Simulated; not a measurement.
# CaGa2 (P6/mmm): convergence with wavefunction cutoff

Aim: find how far wavefunction cutoff must go before the results for CaGa2 settle, at r2SCAN. This setting moves, with any that are tied to it; all else stays.

All numbers are computed with an electronic-structure code; they aren't measurements. Logs are shortened: lines on timing, memory, paths and dates and some standing lists are left out, and cuts for length are marked.

## Step 1: The crystal as given

The structure is hexagonal, space group P6/mmm (No. 191). The conventional cell has a = 4.239 Å, b = 4.239 Å, c = 4.416 Å, α = 90.00°, β = 90.00°, γ = 120.00°. Around Ga (site symmetry -6m2) lie 3 Ga at 2.45 Å. Around Ca (site symmetry 6/mmm) lie 12 Ga at 3.30 Å.

The cell comes from a database or a generator and needn't be the stable form of this composition.

## Step 2: With wavefunction cutoff 200 eV

input.yaml reads:

```yaml
crystal:
  lattice:
    - [4.2388581123, 0.0, 0.0]
    - [-2.1194290561, 3.6709588083, 0.0]
    - [0.0, 0.0, 4.41640909]
  atoms:
    - { symbol: Ga, position: [0.6666666667, 0.3333333333, 0.5] }
    - { symbol: Ga, position: [0.3333333333, 0.6666666667, 0.5] }
    - { symbol: Ca, position: [0.0, 0.0, 0.0] }
hamiltonian:
  xc: r2scan
  pseudopotentials: { kind: paw }
kpoints:
  mp_grid: { grid: [6, 6, 5] }
scf:
  occupations: { method: cold, width: 0.1 }
output:
  forces: true
  stress: true
  eigenvalues: true
basis:
  ecutwfc: "200 eV"
```

Potentials or basis: built-in PAW.

The run is started by

```sh
$ dft run input.yaml --threads 2 --pin off --max-ram 5632MiB --backend cpu --events-out ev --progress --plain --runs-dir out
```

The program printed:

```text
Warning: basis.ecutwfc = 200 eV is below the records' recommended 500 eV, and the density's cutoff is lower with it unless basis.ecutrho_ratio is high enough to keep the records' density cutoff: compare with a run at a higher cutoff
Warning: RAYON_NUM_THREADS=2 ignored (pool sized by the plan → 2); use --threads N
Engine: dft, x86_64-unknown-linux-gnu
Pseudopotentials: kind: paw
Pseudopotential: Ga, paw, valence charge 13, recommended cutoff 500 eV (meta_gga), Ga.paw
Pseudopotential: Ca, paw, valence charge 10, recommended cutoff 500 eV (meta_gga), Ca.paw
Functional definition: r2SCAN
  parameter k0 = 0.174
  parameter k1 = 0.065
  parameter a1 = 4.9479
  exchange = r2scan_x(k0 = k0, k1 = k1, a1 = a1)
  correlation = r2scan_c
Crystal: 3 atoms, lattice volume = 68.722 Å³
Basis set: ecut = 200 eV, 407 PW (Γ), exchange–correlation on 80×80×96 points (64 copies of the dense FFT grid, shifted against one another)
Bands: 22, of which v1, the nominal top of the filled ones, is band 18 counted from 1 (17 counted from 0)
Symmetry: 24 space group operations
Space group: P6/mmm (ITA 191), of the structure as read, at distance tolerance 4.1e-5 Å
k-points: 21 of 180
Non-local potential: Ga, projectors of the file, l = 0: 2, l = 1: 2, l = 2: 3, l = 3: 1
Non-local potential: Ca, projectors of the file, l = 0: 3, l = 1: 2, l = 2: 2
PAW form: soft (Blöchl's): semilocal exchange-correlation on the pseudo side does not see the compensation charge
PAW frozen core: Ga, regenerated for the run's functional (the file was generated under x = pbe(κ = 0.804, μ = 0.2195149727645171), c = pbe(β = 0.06672455060314922))
PAW frozen core: Ca, regenerated for the run's functional (the file was generated under x = pbe(κ = 0.804, μ = 0.2195149727645171), c = pbe(β = 0.06672455060314922))
PAW one-centre angular grid: Ga, 590 points (default); XC on 160 Gauss nodes
PAW one-centre angular grid: Ca, 302 points (default); XC on 160 Gauss nodes
Initial density: superposition of atomic densities (neutral atoms: chi_scale 0, normalization atom), corrected by the library's trained network
Initial wavefunctions: pseudopotential atomic-orbital guess
Functional: x = r2scan, c = r2scan; τ floored in thin density (d = 2e-4 eV/Å³)
SCF iter   1: F=—  HF=-9389.332222 eV  |F-HF|=—  |Δ(HF+E_count)|=         —  Δρ=5.43e-2  dr2=8.59e-1  dr2_τ=1.56e-1  ethr=1.77e-3  ⟨swp⟩=5.8  Hψ=2040  notcnv=0
preconditioner: auto → LDOS  [insulator: Δε(μ)=0.144 eV  Ē_g=16.997 eV  σ=0.100 eV  W_gap=0.78  n_scr=20 (ndim 8)  ℏωp=26.1 eV  f_vac=0.012  D(μ)=1.97/eV (n_scr^D=20)  ε∞_Penn≈3.4  β→1.0]
SCF iter   2: F=—  HF=-9387.594020 eV  |F-HF|=—  |Δ(HF+E_count)|=    1.74e0  S|Δr|=    0.00e0  Δρ=7.76e-2  dr2=2.66e0  dr2_τ=1.06e-2  ethr=1.77e-3  ⟨swp⟩=3.0  Hψ=1506  notcnv=0  defer=2
preconditioner: auto → Kerker (q_TF=auto, 2.450 Å⁻¹)  [metal: Δε(μ)=0.049 eV  Ē_g=21.971 eV  σ=0.100 eV  W_gap=0.34  n_scr=20 (ndim 8)  ℏωp=26.1 eV  f_vac=0.009  D(μ)=2.81/eV (n_scr^D=20)  β→0.5]
SCF iter   3: F=—  HF=-9385.614626 eV  |F-HF|=—  |Δ(HF+E_count)|=    1.98e0  S|Δr|=    0.00e0  Δρ=2.32e-2  dr2=3.14e-1  dr2_τ=1.63e-3  ethr=1.77e-3  ⟨swp⟩=2.2  Hψ=871  notcnv=0  defer=2
SCF iter   4: F=—  HF=-9385.478677 eV  |F-HF|=—  |Δ(HF+E_count)|=   1.36e-1  S|Δr|=    0.00e0  Δρ=7.04e-3  dr2=1.21e-2  dr2_τ=1.09e-4  ethr=8.71e-4  ⟨swp⟩=2.0  Hψ=963  notcnv=0  defer=2
SCF iter   5: F=—  HF=-9385.482675 eV  |F-HF|=—  |Δ(HF+E_count)|=   4.00e-3  S|Δr|=    0.00e0  Δρ=1.86e-3  dr2=4.08e-3  dr2_τ=2.83e-5  ethr=3.37e-5  ⟨swp⟩=2.0  Hψ=765  notcnv=0  defer=2
SCF iter   6: F=—  HF=-9385.481283 eV  |F-HF|=—  |Δ(HF+E_count)|=   1.39e-3  S|Δr|=    0.00e0  Δρ=3.82e-4  dr2=2.35e-4  dr2_τ=3.17e-6  ethr=1.13e-5  ⟨swp⟩=2.7  Hψ=749  notcnv=0  defer=2
SCF iter   7: F=—  HF=-9385.481248 eV  |F-HF|=—  |Δ(HF+E_count)|=   3.43e-5  S|Δr|=    0.00e0  Δρ=1.19e-4  dr2=9.66e-6  dr2_τ=1.82e-7  ethr=6.53e-7  ⟨swp⟩=2.6  Hψ=732  notcnv=0  defer=2
SCF iter   8: F=—  HF=-9385.481252 eV  |F-HF|=—  |Δ(HF+E_count)|=   3.55e-6  S|Δr|=    0.00e0  Δρ=4.95e-5  dr2=1.50e-6  dr2_τ=5.45e-9  ethr=2.68e-8  ⟨swp⟩=2.0  Hψ=743  notcnv=0  defer=2
SCF iter   9: F=-9385.481251 eV  HF=-9385.481251 eV  |F-HF|=2.47e-9  |Δ(HF+E_count)|=   5.61e-7  S|Δr|=    0.00e0  Δρ=6.42e-6  dr2=2.22e-8  dr2_τ=9.05e-10  ethr=2.78e-10  ⟨swp⟩=3.9  Hψ=1968  notcnv=0
SCF 1 converged in 9 iterations: F = -9385.481251 eV  dr2 = 2.22e-8
SCF converged after 9 iterations
Stability not checked: this state was not tested for a lower state beside it, because cold or Methfessel-Paxton smearing, or corrected tetrahedra, fill the levels in a way that the test cannot read (fill_not_monotonic; see scf.lower_state_search)
Free energy (F): -9385.481251 eV
Harris-Foulkes:  -9385.481251 eV  (|F-HF|=2.47e-9)
Internal energy: -9385.482205 eV  (E = F + TS)
E sigma→0 (E₀):  -9385.481569 eV
Entropy (-TS):   0.000954 eV (0.318 meV/atom)
Fermi energy:    8.106362 eV
--- Per-component energies (eV) ---
  E_band       = -347.710907
  E_kinetic    = 527.855137
  E_local      = -4859.493817  (includes V_loc(G=0)·N_el)
  E_nonlocal   = 996.137476
  E_hartree    = 2191.231789
  E_xc         = -263.550470
  E_vxc        = -315.748438  (∫ρ·V_xc dr)
  E_paw        = -4949.311055  (= ΣΔE_a)
  E_vpaw       = -1097.141797  (= ΣTr[D̂ρ^β])
  E_aug_tail   = -0.094195  (compensation charges beyond the density's cutoff)
  E_vtau       = 18.317893  (kinetic-family band-sum trace: ∫τ·v_τ [+ j·A + Jᵃ·Aᵃ] dr)
  E_ewald      = -3026.730265
  E_core_change = -1.526805  (= ΣΔE_core)
  E_smearing   = 0.000954  (= −TS)
  E_closure    = -0.000000  (closes the sum)
  Σ components = -9385.481251   (vs F -9385.481251, Δ=0.00e0)
--- Forces (eV/Å), atoms counted from 1 ---
  atom   1  Ga    -0.00000000    -0.00000000     0.00000000
  atom   2  Ga    -0.00000000     0.00000000     0.00000000
  atom   3  Ca     0.00000000     0.00000000     0.00000000
  max |Σ_I F_I| component: 1.30e-16 eV/Å
--- Stress (GPa, compression-positive) ---
       -1.693799      -0.000000       0.000000
       -0.000000      -1.693799       0.000000
        0.000000       0.000000      -1.524407
  P = ⅓ Tr σ = -1.6373 GPa (-16.373 kbar)
--- Band table (eV; the first three rows and the last of 21) ---
  k-point 0: bands = ["-35.3284", "-15.3060", "-15.3060", "-15.2908", "-10.8591", "-10.8310", "-10.8310", "-10.6985", "-10.6985", "-10.5718", "-10.5718", "-10.5204", "-10.5204", "-10.2929", "-1.7064", "7.4225", "8.2473", "8.2473", "9.3686", "9.4900", "12.5238", "12.5238"]
  k-point 1: bands = ["-35.3613", "-15.3912", "-15.3313", "-15.3313", "-10.9813", "-10.9813", "-10.9290", "-10.8921", "-10.8921", "-10.8320", "-10.8320", "-10.8038", "-10.7229", "-10.7229", "-1.5151", "5.8084", "8.4739", "8.4739", "9.6610", "10.8271", "11.3083", "11.3083"]
  k-point 2: bands = ["-35.3865", "-15.4520", "-15.3694", "-15.3694", "-11.2258", "-11.2042", "-11.2042", "-11.0322", "-11.0322", "-10.9994", "-10.9994", "-10.9818", "-10.9818", "-10.8491", "-1.1549", "4.3436", "8.9834", "8.9834", "10.0907", "10.5102", "10.5102", "11.6350"]
  k-point 20: bands = ["-35.3662", "-15.4027", "-15.3833", "-15.3833", "-11.2450", "-11.1354", "-11.1354", "-11.0253", "-11.0253", "-11.0212", "-10.8404", "-10.8404", "-10.8186", "-10.6984", "1.7007", "1.7007", "5.2187", "7.3814", "7.3814", "11.7262", "13.0341", "13.2078"]
```

Wall time 0.83 s (2 threads of Intel Xeon Platinum 8488C (Sapphire Rapids), shared host); peak memory 0.38 GiB.

Results:

- Free energy: -9385.4813 eV
- Pressure: -1.6 GPa
- Band gap on the k mesh: none (metal or under the smearing width)

## Step 3: With wavefunction cutoff 250 eV

input.yaml, as its differences from that of step 2:

```diff
@@ -21,2 +21,2 @@
 basis:
-  ecutwfc: "200 eV"
+  ecutwfc: "250 eV"
```

Potentials or basis: built-in PAW.

The run is started by

```sh
$ dft run input.yaml --threads 2 --pin off --max-ram 5632MiB --backend cpu --events-out ev --progress --plain --runs-dir out
```

Wall time 0.95 s (2 threads of Intel Xeon Platinum 8488C (Sapphire Rapids), shared host); peak memory 0.4 GiB.

What came out:

```yaml
Free_energy: -9401.1874 eV
Pressure: -0.2 GPa
Band_gap_on_the_k_mesh: none (metal or under the smearing width)
```

## Step 4: With wavefunction cutoff 300 eV

input.yaml, as its differences from that of step 3:

```diff
@@ -21,2 +21,2 @@
 basis:
-  ecutwfc: "250 eV"
+  ecutwfc: "300 eV"
```

The run is started by

```sh
$ dft run input.yaml --threads 2 --pin off --max-ram 5632MiB --backend cpu --events-out ev --progress --plain --runs-dir out
```

Run time: 1.2 s. Hardware: 2 threads of Intel Xeon Platinum 8488C (Sapphire Rapids), shared host; peak memory 0.43 GiB.

What came out:

| Item | Value |
| --- | --- |
| Free energy | -9403.6827 eV |
| Pressure | 0.0 GPa |
| Band gap on the k mesh | none (metal or under the smearing width) |

## Step 5: With wavefunction cutoff 350 eV

input.yaml, as its differences from that of step 4:

```diff
@@ -21,2 +21,2 @@
 basis:
-  ecutwfc: "300 eV"
+  ecutwfc: "350 eV"
```

The run is started by

```sh
$ dft run input.yaml --threads 2 --pin off --max-ram 5632MiB --backend cpu --events-out ev --progress --plain --runs-dir out
```

Wall time 1.2 s (2 threads of Intel Xeon Platinum 8488C (Sapphire Rapids), shared host); peak memory 0.44 GiB.

What came out:

* Free energy: -9403.9142 eV
* Pressure: -0.1 GPa
* Band gap on the k mesh: none (metal or under the smearing width)

## Step 6: With wavefunction cutoff 400 eV

input.yaml, as its differences from that of step 5:

```diff
@@ -21,2 +21,2 @@
 basis:
-  ecutwfc: "350 eV"
+  ecutwfc: "400 eV"
```

Potentials or basis: built-in PAW.

The run is started by

```sh
$ dft run input.yaml --threads 2 --pin off --max-ram 5632MiB --backend cpu --events-out ev --progress --plain --runs-dir out
```

Run time: 1.4 s. Hardware: 2 threads of Intel Xeon Platinum 8488C (Sapphire Rapids), shared host; peak memory 0.49 GiB.

The run converged. Its results:

| Item | Value |
| --- | --- |
| Free energy | -9403.9239 eV |
| Pressure | -0.1 GPa |
| Band gap on the k mesh | none (metal or under the smearing width) |

## Step 7: With wavefunction cutoff 450 eV

input.yaml, as its differences from that of step 6:

```diff
@@ -21,2 +21,2 @@
 basis:
-  ecutwfc: "400 eV"
+  ecutwfc: "450 eV"
```

The run is started by

```sh
$ dft run input.yaml --threads 2 --pin off --max-ram 5632MiB --backend cpu --events-out ev --progress --plain --runs-dir out
```

It took 1.6 s on 2 threads of Intel Xeon Platinum 8488C (Sapphire Rapids), shared host; peak memory 0.51 GiB.

Results (log left out):

```
Free energy            : -9403.9294 eV
Pressure               : -0.1 GPa
Band gap on the k mesh : none (metal or under the smearing width)
```

## Step 8: With wavefunction cutoff 500 eV

input.yaml, as its differences from that of step 7:

```diff
@@ -21,2 +21,2 @@
 basis:
-  ecutwfc: "450 eV"
+  ecutwfc: "500 eV"
```

The run is started by

```sh
$ dft run input.yaml --threads 2 --pin off --max-ram 5632MiB --backend cpu --events-out ev --progress --plain --runs-dir out
```

Run time: 1.9 s. Hardware: 2 threads of Intel Xeon Platinum 8488C (Sapphire Rapids), shared host; peak memory 0.57 GiB.

The run converged. Its results:

- Free energy: -9403.9339 eV
- Pressure: -0.1 GPa
- Band gap on the k mesh: none (metal or under the smearing width)

## Step 9: With wavefunction cutoff 600 eV

input.yaml, as its differences from that of step 8:

```diff
@@ -21,2 +21,2 @@
 basis:
-  ecutwfc: "500 eV"
+  ecutwfc: "600 eV"
```

Potentials or basis: built-in PAW.

The run is started by

```sh
$ dft run input.yaml --threads 2 --pin off --max-ram 5632MiB --backend cpu --events-out ev --progress --plain --runs-dir out
```

It took 2.3 s on 2 threads of Intel Xeon Platinum 8488C (Sapphire Rapids), shared host; peak memory 0.63 GiB.

The run converged. Its results:

* Free energy: -9403.9366 eV
* Pressure: -0.1 GPa
* Band gap on the k mesh: none (metal or under the smearing width)

## Step 10: With wavefunction cutoff 800 eV

input.yaml, as its differences from that of step 9:

```diff
@@ -21,2 +21,2 @@
 basis:
-  ecutwfc: "600 eV"
+  ecutwfc: "800 eV"
```

The run is started by

```sh
$ dft run input.yaml --threads 2 --pin off --max-ram 5632MiB --backend cpu --events-out ev --progress --plain --runs-dir out
```

Wall time 3.1 s (2 threads of Intel Xeon Platinum 8488C (Sapphire Rapids), shared host); peak memory 0.77 GiB.

The run converged. Its results:

```
Free energy            : -9403.9382 eV
Pressure               : -0.2 GPa
Band gap on the k mesh : none (metal or under the smearing width)
```

## Step 11: Summary

| wavefunction cutoff | energy less the tightest run, at zero smearing (meV/atom) | pressure (GPa) | SCF cycles | CPU time (s) | peak memory (GiB) |
| --- | --- | --- | --- | --- | --- |
| 200 eV | 6152.43 | -1.64 | 9 | 1.5 | 0.38 |
| 250 eV | 916.89 | -0.23 | 7 | 1.7 | 0.4 |
| 300 eV | 85.13 | 0.01 | 7 | 2.2 | 0.43 |
| 350 eV | 7.98 | -0.13 | 7 | 2.2 | 0.44 |
| 400 eV | 4.76 | -0.15 | 7 | 2.6 | 0.49 |
| 450 eV | 2.92 | -0.15 | 7 | 2.9 | 0.51 |
| 500 eV | 1.42 | -0.15 | 7 | 3.6 | 0.57 |
| 600 eV | 0.52 | -0.15 | 7 | 4.3 | 0.63 |
| 800 eV | 0.00 | -0.15 | 7 | 6 | 0.77 |

Against the tightest run, the energy stays within 1 meV/atom from 600 eV on; the pressure stays within 0.1 GPa from 350 eV on. The tightest run that finished is the yardstick and may itself not be fully converged.

Caveats: the PAW data sets come from PBE, with cores solved anew for the run's functional, which leaves a small shift of forces and pressure.
